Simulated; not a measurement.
## Zn on a Ga site in GaAs

Computed with a plane-wave PAW code (scalar-relativistic, PAW set soft_2): PBEsol, collinear spin where a state has unpaired electrons to hold, 420 eV cutoff, k-mesh 2×2×2 shifted by half a step.

The relaxed host crystal (Kohn–Sham gap 0.43 eV over the whole zone):

```cif
data_structure
_symmetry_space_group_name_H-M 'P 1'
_symmetry_Int_Tables_number 1
_cell_length_a 4.0007
_cell_length_b 4.0007
_cell_length_c 4.0007
_cell_angle_alpha 60.000
_cell_angle_beta 60.000
_cell_angle_gamma 60.000
_cell_volume 45.28
loop_
_atom_site_label
_atom_site_type_symbol
_atom_site_fract_x
_atom_site_fract_y
_atom_site_fract_z
_atom_site_occupancy
Ga1 Ga 0.00000 0.00000 0.00000 1
As1 As 0.25000 0.25000 0.25000 1
```

Supercell of 32 atoms, rows of the matrix [[-1,-1,3],[-1,-1,-1],[3,-1,-1]] times the cell vectors; Zn on a Ga site at (0.000, 0.000, 0.000) in fractions of the cell above. Atoms are relaxed at the host's cell; charged cells sit in a uniform background.

The defect was relaxed in the charges 0, -1. Distances from the Zn atom (Å), by shell of the perfect crystal:

| shell | perfect crystal | state A | state B |
| --- | --- | --- | --- |
| 4 As | 2.45 | 2.43 | 2.44 |

| state | moment of the cell (μB) | moment on Zn (μB) | gap of the cell on the mesh (eV) | carriers |
| --- | --- | --- | --- | --- |
| A | 0.00 | 0.00 | 1.84 | none in the bands |
| B | 0.45 | 0.01 | 0.00 | in a band of the host or near its edge |

On this mesh the host's own supercell has a gap of 2.03 eV.

**Question.** Which state has which charge?

**Answer.** A has charge -1; B has charge 0.

At charge 0 a carrier lies in a band of the host or at its edge (levels aligned by the semicore states), so it isn't shown to be bound to the defect (semilocal functionals spread carriers too far and can miss a bound one), and no level is taken from that state.

No formation energy is given for the neutral state, since the neutral cell holds a carrier in a band.

No transition between neighbouring charges can be given. At the valence band top the charges 0 and -1 tie once band filling is counted. Lowest charge for a Fermi level at mid gap: -1, at the conduction band bottom: -1 (among the charges 0, -1). With the Fermi level at the valence band top the state -1 costs 0.71 eV, and 0.50 eV with the Fermi level at mid gap, which lies 0.21 eV above the valence band top; atoms are taken from and to the elements' standard states.

Caveats: semilocal functionals make gaps too small, which shifts levels too; small supercell, so energies and levels can be off by tenths of an eV; the atoms kept the symmetry of the start, so a distorted state could lie lower; the program doubts the potential alignment, as is usual in cells this small.

Zinc behaves here as the simple acceptor expected from its group: it brings one valence electron fewer than gallium, and its filled d shell lies too deep to supply the missing one. The neutral cell therefore has a hole in the mainly As p-like valence states. The moment on Zn of only 0.01 μB fits this picture, and the fractional cell moment of 0.45 μB suggests partly filled band states rather than a localised spin.

Adding an electron fills the hole but barely changes the Zn–As distances, 2.44 Å in the neutral state and 2.43 Å in the negative one. Both are close to the host's 2.45 Å, as the similar covalent sizes of Zn and Ga would suggest. The results agree with zinc's familiar role as a p-type dopant in GaAs, though they don't establish its acceptor binding energy. The energy cost of the negative state refers to gallium-rich conditions; a lower gallium chemical potential would favour the substitution at fixed zinc chemical potential.

Run times: 6 of the runs behind this took 2.2 to 93 s of wall time each (median 16 s), on 8 threads of Arm Neoverse N1. Among them: PBEsol cell relaxation (2 atoms), 4.2 s; PBEsol phonon run, 13 s; PBEsol single point (32 atoms), 20 s; PBEsol relaxation (2 runs, 32 atoms), 55 to 93 s each. Launch command: `dft run input.yaml --threads 8 --pin off --max-ram 16384MiB --backend cpu --events-out ev --progress --plain --runs-dir out`. This isn't a like-for-like benchmark. The machines were shared, and the program was a development build.
